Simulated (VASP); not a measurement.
# SnS2 (Berndtite-2T) (P-3m1) in VASP: notebook

The runs below take SnS2 (Berndtite-2T) through single point, with HSE06.

Everything below comes from runs of VASP 6.6.1. Logs are shortened: lines on timing, memory, paths and dates and some standing lists are left out, and cuts for length are marked.

### 1 The crystal as given

It takes space group P-3m1 (No. 164, trigonal). Conventional cell: a = 3.639 Å, b = 3.639 Å, c = 5.868 Å, α = 90.00°, β = 90.00°, γ = 120.00°. Sn (site symmetry -3m) is surrounded by 6 S at 2.56 Å. S (site symmetry 3m) is surrounded by 3 Sn at 2.56 Å.

### 2 Single point, HSE06

Contents of POSCAR:

```
SnS2
1.0
    3.6390000000      0.0000000000      0.0000000000
   -1.8195000000      3.1514664444      0.0000000000
    0.0000000000      0.0000000000      5.8680000000
Sn S
1 2
Direct
    0.0000000000      0.0000000000      0.0000000000
    0.6666666667      0.3333333333      0.7500000000
    0.3333333333      0.6666666667      0.2500000000
```

Contents of INCAR.step1:

```
SYSTEM = SnS2
PREC = Accurate
ENCUT = 400
EDIFF = 1E-5
ISMEAR = 0
SIGMA = 0.01
LREAL = .FALSE.
LASPH = .TRUE.
NELM = 100
ALGO = Normal
ISIF = 2
LWAVE = .TRUE.
LCHARG = .FALSE.
NKRED = 1
NBANDS = 21
GGA = PE
```

Contents of INCAR.step2:

```
SYSTEM = SnS2
PREC = Accurate
ENCUT = 400
EDIFF = 1E-6
ISMEAR = 0
SIGMA = 0.01
LREAL = .FALSE.
LASPH = .TRUE.
NELM = 100
ALGO = Normal
ISIF = 2
LWAVE = .FALSE.
LCHARG = .FALSE.
GGA = PE
LHFCALC = .TRUE.
HFSCREEN = 0.2
PRECFOCK = Fast
NKRED = 1
NBANDS = 21
ISTART = 1
```

Contents of KPOINTS:

```
regular mesh
0
G
  4 4 3
  0 0 0
```

Potentials or basis: VASP PAW PBE potentials, release 64 (Sn_d, S).

Run with:

```console
> cat potpaw_PBE.64/Sn_d/POTCAR potpaw_PBE.64/S/POTCAR > POTCAR
> cp INCAR.step1 INCAR
> mpirun -np 1 vasp_std > vasp.out
> cp INCAR.step2 INCAR
> mpirun -np 1 vasp_std > vasp.out
```

OUTCAR:

```text
SYSTEM = SnS2
   PREC = Accurate
   ENCUT = 400
   EDIFF = 1E-6
   ISMEAR = 0
   LREAL = .FALSE.
   LASPH = .TRUE.
   NELM = 100
   ISIF = 2
   GGA = PE
   LHFCALC = .TRUE.
   HFSCREEN = 0.2
   PRECFOCK = Fast
   NKRED = 1
   ISTART = 1

 Found      9 irreducible k-points:

 Following reciprocal coordinates:
            Coordinates               Weight
  0.000000  0.000000  0.000000      1.000000
  0.250000  0.000000  0.000000      6.000000
  0.500000  0.000000  0.000000      3.000000
  0.250000  0.250000  0.000000      6.000000
  0.000000  0.000000  0.333333      2.000000
  0.250000  0.000000  0.333333      6.000000
   k-points           NKPTS =      9   k-points in BZ     NKDIM =     48   number of bands    NBANDS=     21
   number of dos      NEDOS =    301   number of ions     NIONS =      3
   total plane-waves  NPLWV =  23040
   dimension x,y,z NGX =    24 NGY =   24 NGZ =   40
   dimension x,y,z NGXF=    48 NGYF=   48 NGZF=   80
   ions per type =               1   2
   NGX,Y,Z   is equivalent  to a cutoff of  10.96, 10.96, 11.33 a.u.
   NGXF,Y,Z  is equivalent  to a cutoff of  21.93, 21.93, 22.66 a.u.
 SYSTEM =  SnS2
   PREC   = accura    normal or accurate (medium, high low for compatibility)
   ISTART =      1    job   : 0-new  1-cont  2-samecut
   ICHARG =      0    charge: 1-file 2-atom 10-const
   ISPIN  =      1    spin polarized calculation?
   LNONCOLLINEAR =      F non collinear calculations
   LSORBIT =      F    spin-orbit coupling
   LASPH  =      T    aspherical Exc in radial PAW
   ENCUT  =  400.0 eV  29.40 Ry    5.42 a.u.   5.93  5.93  9.57*2*pi/ulx,y,z
   NELM   =    100;   NELMIN=  2; NELMDL=  0     # of ELM steps
   EDIFF  = 0.1E-05   stopping-criterion for ELM
   LREAL  =      F    real-space projection
   EDIFFG = 0.1E-04   stopping-criterion for IOM
   NSW    =      0    number of steps for IOM
   IBRION =     -1    ionic relax: 0-MD 1-quasi-New 2-CG
   NFREE  =      0    steps in history (QN), initial steepest desc. (CG)
   ISIF   =      2    stress and relaxation
   ISYM   =      3    0-nonsym 1-usesym 2-fastsym
   POTIM  = 0.5000    time-step for ionic-motion
   TEBEG  =    0.0;   TEEND  =   0.0 temperature during run
   PSTRESS=    0.0 pullay stress
   NELECT =      26.0000    total number of electrons
   NUPDOWN=      -1.0000    fix difference up-down
   EMIN   =  10.00;   EMAX   =-10.00  energy-range for DOS
   EFERMI =   0.00;   METHOD = LEGACY
   ISMEAR =     0;   SIGMA  =   0.01  broadening in eV -4-tet -1-fermi 0-gaus
   EFERMI_NEDOS =   21; number of points for ismear=-14 and -15
   IALGO  =     38    algorithm
   IMIX   =      1    mixing-type and parameters
     AMIX     =   0.40;   BMIX     =  1.00
     AMIX_MAG =   1.60;   BMIX_MAG =  1.00
  volume/ion in A,a.u.               =      22.43       151.38
  Fermi-wavevector in a.u.,A,eV,Ry     =   1.192352  2.253218 19.343434  1.421702
  Thomas-Fermi vector in A             =   2.328392
   LORBIT       =      0    0 simple, 1 ext, 2 COOP (PROOUT), +10 PAW based schemes
   GGA     = PE    functional components
   LHFCALC =     T    Hartree Fock is set to
   PRECFOCK=fast      Normal, Fast or Accurate (Low or Medium for compatibility)
   ENCUT4O =  -1.0   cutoff for four orbital integrals eV
   NKREDX  =     1    reduce k-point grid by
   NKREDY  =     1    reduce k-point grid by
   NKREDZ  =     1    reduce k-point grid by
   AEXX    =    0.2500 exact exchange contribution
   HFSCREEN=    0.2000 screening length (either q_TF or 0.3 A-1)
   HFSCREENC=   0.2000 screening length for correlation (either q_TF or 0.3 A-1)
   ENCUTFOCK=  -1.0 apply spherical cutoff to Coloumb kernel
   IVDW    =     0    specifies the selected vdW correction
   LEPSILON=     F    determine dielectric tensor
   LRPA    =     F    only Hartree local field effects (RPA)
 non-spin polarized calculation
 Gauss-broadening in eV      SIGMA  =   0.01
  energy-cutoff  :      400.00
  volume of cell :       67.30
 maximum number of plane-waves:      1237
 NGX is ok and might be reduce to    24
  NGX = 14; NGY = 14; NGZ = 24

 number of electron      25.9999997 magnetization

 Free energy of the ion-electron system (eV)
  ---------------------------------------------------
  ext. energy  EPLUGINS =         0.00000000
  ---------------------------------------------------
  free energy    TOTEN  =       -16.16165206 eV

  energy without entropy =      -16.16165206  energy(sigma->0) =      -16.16165206

 E-fermi :   4.2022     XC(G=0):  -7.9994

 val. band max:        4.1512845406   @ k =   0.0000   0.0000   0.0000
 cond. band min:       6.5014401377   @ k =   0.5000   0.0000   0.3333
 fundamental gap:      2.3501555971
 Fermi energy:         4.2022375962

 k-point     1 :       0.0000    0.0000    0.0000
  band No.  band energies     occupation
      1     -18.7389      2.00000
      2     -18.7389      2.00000
      3     -18.6764      2.00000
      4     -18.6485      2.00000
      5     -18.6485      2.00000
      6     -11.0552      2.00000
      7      -8.8047      2.00000
      8      -1.9788      2.00000
      9       3.4898      2.00000
     10       3.4898      2.00000
     11       3.8162      2.00000
     12       3.8162      2.00000
     13       4.1513      2.00000
     14       7.1688      0.00000
     15       8.8271      0.00000
     16      10.7638      0.00000
     17      10.7638      0.00000
     18      14.2862      0.00000
     19      14.9274      0.00000
     20      14.9274      0.00000
     21      16.1781      0.00000

 k-point     2 :       0.2500    0.0000    0.0000
  band No.  band energies     occupation
      1     -18.7837      2.00000
      2     -18.7175      2.00000
      3     -18.6701      2.00000
      4     -18.6446      2.00000
      5     -18.6353      2.00000
      6     -10.3124      2.00000
      7      -8.3567      2.00000
      8      -1.9694      2.00000
      9       0.3912      2.00000
     10       1.8445      2.00000
     11       2.1513      2.00000
     12       3.9532      2.00000
     13       4.0563      2.00000
     14       7.7881      0.00000
     15       9.9811      0.00000
     16      11.5716      0.00000
     17      11.6571      0.00000
     18      12.5312      0.00000
     19      14.1151      0.00000
     20      15.6886      0.00000
     21      15.7816      0.00000

 k-point     3 :       0.5000    0.0000    0.0000
  band No.  band energies     occupation
      1     -18.8319      2.00000
      2     -18.7103      2.00000
      3     -18.6855      2.00000
      4     -18.6156      2.00000
      5     -18.6076      2.00000
      6      -8.9612      2.00000
      7      -8.2189      2.00000
      8      -3.2093      2.00000
      9      -0.6128      2.00000
     10       1.1416      2.00000
     11       1.3896      2.00000
     12       3.0780      2.00000
     13       3.8920      2.00000
     14       6.7654      0.00000
     15       9.7052      0.00000
     16      11.1114      0.00000
     17      11.4944      0.00000
     18      13.1423      0.00000
     19      15.9531      0.00000
     20      16.5534      0.00000
     21      19.0430      0.00000

 k-point     4 :       0.2500    0.2500    0.0000
  band No.  band energies     occupation
      1     -18.7973      2.00000
      2     -18.7393      2.00000
      3     -18.6611      2.00000
      4     -18.6417      2.00000
      5     -18.6129      2.00000
      6      -9.0895      2.00000
      7      -8.0630      2.00000
      8      -3.0699      2.00000
      9      -0.1327      2.00000
     10       0.4195      2.00000
     11       1.6385      2.00000
     12       2.3187      2.00000
     13       3.3823      2.00000
     14       7.4312      0.00000
     15      11.8937      0.00000
     16      12.1202      0.00000
     17      12.4866      0.00000
     18      12.5962      0.00000
     19      13.2062      0.00000
     20      15.7991      0.00000
     21      17.7323      0.00000

 k-point     5 :       0.0000    0.0000    0.3333
  band No.  band energies     occupation
      1     -18.7389      2.00000
      2     -18.7389      2.00000
      3     -18.6762      2.00000
      4     -18.6485      2.00000
      5     -18.6485      2.00000
      6     -10.9140      2.00000
      7      -9.1150      2.00000
      8      -1.1132      2.00000
      9       2.5986      2.00000
     10       3.4122      2.00000
     11       3.4122      2.00000
     12       3.9324      2.00000
     13       3.9324      2.00000
     14       8.1289      0.00000
     15       8.8999      0.00000
     16      10.5409      0.00000
     17      10.5409      0.00000
     18      14.2712      0.00000
     19      14.4497      0.00000
     20      14.4497      0.00000
     21      15.2822      0.00000

 k-point     6 :       0.2500    0.0000    0.3333
  band No.  band energies     occupation
      1     -18.7839      2.00000
      2     -18.7176      2.00000
      3     -18.6701      2.00000
      4     -18.6445      2.00000
      5     -18.6354      2.00000
      6     -10.1800      2.00000
      7      -8.6092      2.00000
      8      -1.6094      2.00000
      9       0.3496      2.00000
     10       1.9653      2.00000
     11       2.2354      2.00000
     12       3.5046      2.00000
     13       3.9126      2.00000
     14       7.8135      0.00000
     15      10.1737      0.00000
     16      11.3621      0.00000
     17      11.6176      0.00000
     18      12.3643      0.00000
     19      14.5262      0.00000
     20      15.5382      0.00000
     21      16.1005      0.00000

 [... further k-points ...]

------------------------ aborting loop because EDIFF is reached ----------------------------------------

  FORCE on cell =-STRESS in cart. coord.  units (eV):
  Direction    XX          YY          ZZ          XY          YZ          ZX
  --------------------------------------------------------------------------------------
  -------------------------------------------------------------------------------------
  Total        0.6413461      0.6413461      0.1222073      0.0000000      0.0000000     -0.0000000
  in kB       15.2692677     15.2692677      2.9095293      0.0000000      0.0000000     -0.0000000
  external PRESSURE =      11.1493549 kB  Pullay stress =       0.0000000 kB

 VOLUME and BASIS-vectors are now :
 -----------------------------------------------------------------------------
  energy-cutoff  :      400.00
  volume of cell :       67.30
      direct lattice vectors                 reciprocal lattice vectors
     3.639000000  0.000000000  0.000000000     0.274800769  0.158656298  0.000000000
    -1.819500000  3.151466444  0.000000000     0.000000000  0.317312596  0.000000000
     0.000000000  0.000000000  5.868000000     0.000000000  0.000000000  0.170415815

 POSITION                                       TOTAL-FORCE (eV/Angst)
 -----------------------------------------------------------------------------------
      0.00000      0.00000      0.00000        -0.000000     -0.000000      0.000000
      1.81950      1.05049      4.40100         0.000000     -0.000000      0.292832
     -0.00000      2.10098      1.46700        -0.000000      0.000000     -0.292832
 -----------------------------------------------------------------------------------
    total drift:                                0.000001     -0.000000     -0.000000

  FREE ENERGIE OF THE ION-ELECTRON SYSTEM (eV)
  ---------------------------------------------------
  free  energy   TOTEN  =       -16.1616520576 eV

  energy  without entropy=      -16.1616520576  energy(sigma->0) =      -16.16165206
```

Run time: 2.9 min. Hardware: 1 thread of Intel Xeon 6975P-C (Granite Rapids), shared host; peak memory 0.25 GiB.

These settings aren't checked as converged: the numbers below hold their error.

What came out:

```yaml
Free_energy: -16.1617 eV
Pressure: 1.1 GPa
Largest_force: 0.293 eV/Å
Band_gap_on_the_k_mesh: 2.35 eV, indirect (least direct gap 2.87 eV)
```

Caveat: the k mesh is coarse (spacing up to 0.50 Å⁻¹), so the values aren't converged, least of all with exact exchange; the PAW data sets were made with another functional, which shifts forces and pressure a little; spin-orbit coupling is left out, which moves the levels of the heavy elements; an odd mesh through Γ misses points on the zone boundary, where band edges often lie; this functional lacks dispersion, which binds the layers, so the pressure and a relaxed spacing across them are unreliable.

### 3 Single point, HSE06

POSCAR is that of step 2.

INCAR.step1 is that of step 2.

Edit INCAR.step2 of step 2 so:

```diff
@@ -16,3 +16,3 @@
 HFSCREEN = 0.2
-PRECFOCK = Fast
+PRECFOCK = Normal
 NKRED = 1
```

KPOINTS is that of step 2.

Potentials or basis: VASP PAW PBE potentials, release 64 (Sn_d, S).

Run with:

```console
> cat potpaw_PBE.64/Sn_d/POTCAR potpaw_PBE.64/S/POTCAR > POTCAR
> cp INCAR.step1 INCAR
> mpirun -np 1 vasp_std > vasp.out
> cp INCAR.step2 INCAR
> mpirun -np 1 vasp_std > vasp.out
```

Wall time 5.3 min (1 thread of Intel Xeon 6975P-C (Granite Rapids), shared host); peak memory 0.25 GiB.

These settings aren't checked as converged: the numbers below hold their error.

What came out:

| Quantity | Value |
| --- | --- |
| Free energy | -16.1619 eV |
| Pressure | 1.1 GPa |
| Largest force | 0.293 eV/Å |
| Band gap on the k mesh | 2.35 eV, indirect (least direct gap 2.87 eV) |

Caveat: the k mesh is coarse (spacing up to 0.50 Å⁻¹), so the values aren't converged, least of all with exact exchange; the PAW data sets were made with another functional, which shifts forces and pressure a little; spin-orbit coupling is left out, which moves the levels of the heavy elements; an odd mesh through Γ misses points on the zone boundary, where band edges often lie; this functional lacks dispersion, which binds the layers, so the pressure and a relaxed spacing across them are unreliable.

### 4 Single point, HSE06

POSCAR is that of step 3.

Edit INCAR.step1 of step 3 so:

```diff
@@ -2,3 +2,3 @@
 PREC = Accurate
-ENCUT = 400
+ENCUT = 460
 EDIFF = 1E-5
```

Edit INCAR.step2 of step 3 so:

```diff
@@ -2,3 +2,3 @@
 PREC = Accurate
-ENCUT = 400
+ENCUT = 460
 EDIFF = 1E-6
@@ -16,3 +16,3 @@
 HFSCREEN = 0.2
-PRECFOCK = Normal
+PRECFOCK = Fast
 NKRED = 1
```

KPOINTS is that of step 3.

Run with:

```console
> cat potpaw_PBE.64/Sn_d/POTCAR potpaw_PBE.64/S/POTCAR > POTCAR
> cp INCAR.step1 INCAR
> mpirun -np 1 vasp_std > vasp.out
> cp INCAR.step2 INCAR
> mpirun -np 1 vasp_std > vasp.out
```

Run time: 2.5 min. Hardware: 1 thread of Intel Xeon 6975P-C (Granite Rapids), shared host; peak memory 0.27 GiB.

These settings aren't checked as converged: the numbers below hold their error.

What came out:

| Item | Value |
| --- | --- |
| Free energy | -16.1631 eV |
| Pressure | 1.1 GPa |
| Largest force | 0.294 eV/Å |
| Band gap on the k mesh | 2.35 eV, indirect (least direct gap 2.87 eV) |

Caveat: the k mesh is coarse (spacing up to 0.50 Å⁻¹), so the values aren't converged, least of all with exact exchange; the PAW data sets were made with another functional, which shifts forces and pressure a little; spin-orbit coupling is left out, which moves the levels of the heavy elements; an odd mesh through Γ misses points on the zone boundary, where band edges often lie; this functional lacks dispersion, which binds the layers, so the pressure and a relaxed spacing across them are unreliable.

### 5 For comparison

An earlier run on the cell as given: functional PBEsol; potentials or basis VASP PAW PBE potentials, release 64 (Sn_d, S); cutoff 520 eV; k mesh 8 × 8 × 5; occupations fermi-dirac, width 0.05 eV; no spin polarisation.

* Pressure: 1.1 GPa
* Largest force: 0.099 eV/Å
* Band gap on the k mesh: 1.39 eV, indirect (least direct gap 1.87 eV)
